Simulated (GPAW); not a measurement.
YSb:

```xyz
2
Lattice="0.0000 3.0950 3.0950 3.0950 0.0000 3.0950 3.0950 3.0950 0.0000" Properties=species:S:1:pos:R:3 pbc="T T T"
Sb    0.0000    0.0000    0.0000
Y     3.0950    3.0950    3.0950
```

| Property | Result |
| --- | --- |
| Program | GPAW 26.7.0 |
| Task | relaxation of cell and atoms |
| Functional | PBEsol |
| Dispersion | D4 |
| Potentials or basis | PAW data sets generated in the run's folder for this functional |
| Cutoff | 600 eV |
| Basis | pw |
| k mesh | 8 × 8 × 8 |
| Occupations | fermi-dirac, width 0.05 eV |
| Spin | no spin polarisation |

At the start: pressure -3.5 GPa; volume 29.65 Å³/atom.

**Question.** How do energy, volume and symmetry change on relaxing?

**Answer.** Over 4 steps the energy falls by 18.7 meV/atom and the volume is 27.99 Å³/atom (-5.6 %); space group Fm-3m (No. 225, to 0.05 Å).

The path:
```tsv
step	energy change (eV)	largest force (eV/Å)	pressure (GPa)	volume (Å³)
1	0.0000	0.0000	-3.52	59.29
2	-0.0159	0.0000	-2.74	58.47
3	-0.0373	0.0000	0.17	55.83
4	-0.0374	0.0000	-0.01	55.97
```

Final structure:
```
CELL_PARAMETERS angstrom
0.00000 3.03613 3.03613
3.03613 0.00000 3.03613
3.03613 3.03613 0.00000
ATOMIC_POSITIONS crystal
Sb 0.00000 0.00000 0.00000
Y 0.50000 0.50000 0.50000
```

Caveat: the real-space grid changes only in steps as the cell moves; pairwise dispersion overbinds metals, which lowers pressure and volume.

Time and hardware: the PBEsol+D4 cell relaxation behind this (2 atoms in its input) took 2.2 min (wall time) on one thread of Arm Neoverse V2. The host was shared, so the time is rough.
